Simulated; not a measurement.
**Deforming CdTe**

```xyz
4
Lattice="4.6333 0.0000 0.0000 -2.3166 4.0125 0.0000 0.0000 0.0000 7.6024" Properties=species:S:1:pos:R:3 pbc="T T T"
Cd    0.0000    2.6750    0.0028
Cd    2.3166    1.3375    3.8040
Te    0.0000    2.6750    2.8481
Te    2.3166    1.3375    6.6494
```

Atoms are numbered in the order listed.

Conventional cell: a = 4.633 Å, b = 4.633 Å, c = 7.602 Å, α = 90.00°, β = 90.00°, γ = 120.00°. Cd (atom 1) is surrounded by 4 Te at 2.84 to 2.85 Å. Around Te (atom 3) lie 4 Cd at 2.84 to 2.85 Å.

The cell is the one relaxed in the Materials Project (mp-12779), not relaxed further here; entries there can be hypothetical.

No spin–orbit coupling, which matters for the heavy atoms here.

These are results of an electronic-structure code, DFT, PBE, all-electron LAPW, scalar-relativistic, not measurements.

Settings: a Γ-centred 8×8×4 k mesh, Fermi–Dirac smearing of 0.01 eV, basis error target 0.5 meV/atom, no spin polarisation.

The unchanged cell is at 0.98 GPa.

x, y and z are the Cartesian axes of the cell as listed; fractional coordinates follow a strain, and an engineering shear is twice the off-diagonal strain component.

One change gave: energy change under 1 meV/atom; stress change (xx, yy, zz, yz, xz, xy) 0.01, 0.01, 0.00, -0.16, -0.16, -0.26 GPa, compression positive; change of the force on Te4 (0.086, 0.031, -0.002) eV/Å; gap on the k mesh 0.69 → 0.68 eV. Which change was it?
A. equal xy, yz and zx engineering shear strains of +1 %
B. equal xy, yz and zx engineering shear strains of -1 %
C. equal xy, yz and zx engineering shear strains of -2 %
D. equal xy, yz and zx engineering shear strains of +2 %
E. equal xy, yz and zx engineering shear strains of -3 %
F. equal xy, yz and zx engineering shear strains of +3 %

A. For equal xy, yz and zx engineering shear strains of -3 %: energy change +6 meV/atom; stress change (xx, yy, zz, yz, xz, xy) 0.11, 0.08, 0.04, 0.51, 0.51, 0.82 GPa, compression positive; change of the force on Te4 (-0.293, -0.119, -0.021) eV/Å; gap on the k mesh 0.69 → 0.63 eV. For equal xy, yz and zx engineering shear strains of -1 %: energy change under 1 meV/atom; stress change (xx, yy, zz, yz, xz, xy) 0.01, 0.01, 0.00, 0.17, 0.17, 0.27 GPa, compression positive; change of the force on Te4 (-0.091, -0.035, -0.002) eV/Å; gap on the k mesh 0.69 → 0.68 eV. For equal xy, yz and zx engineering shear strains of +2 %: energy change +3 meV/atom; stress change (xx, yy, zz, yz, xz, xy) 0.04, 0.03, 0.02, -0.33, -0.33, -0.53 GPa, compression positive; change of the force on Te4 (0.167, 0.058, -0.009) eV/Å; gap on the k mesh 0.69 → 0.66 eV. For equal xy, yz and zx engineering shear strains of -2 %: energy change +3 meV/atom; stress change (xx, yy, zz, yz, xz, xy) 0.05, 0.03, 0.02, 0.34, 0.34, 0.54 GPa, compression positive; change of the force on Te4 (-0.189, -0.075, -0.009) eV/Å; gap on the k mesh 0.69 → 0.65 eV. For equal xy, yz and zx engineering shear strains of +3 %: energy change +6 meV/atom; stress change (xx, yy, zz, yz, xz, xy) 0.10, 0.08, 0.04, -0.48, -0.48, -0.78 GPa, compression positive; change of the force on Te4 (0.244, 0.082, -0.020) eV/Å; gap on the k mesh 0.69 → 0.65 eV.

Cost: 7 timed runs behind this (inputs of 4 atoms) took 3.1 to 11 min of wall time each (median 6.2 min), on one thread of Intel Xeon Platinum 8259CL (Skylake/Cascade Lake) or Intel Xeon Platinum 8488C (Sapphire Rapids), where recorded. Launch command of the longest: `dft run input.yaml --threads 1 --pin off --max-ram 4096MiB --backend cpu --events-out ev --progress --plain --runs-dir out`. Some hosts were shared with other jobs. The program was a development build.
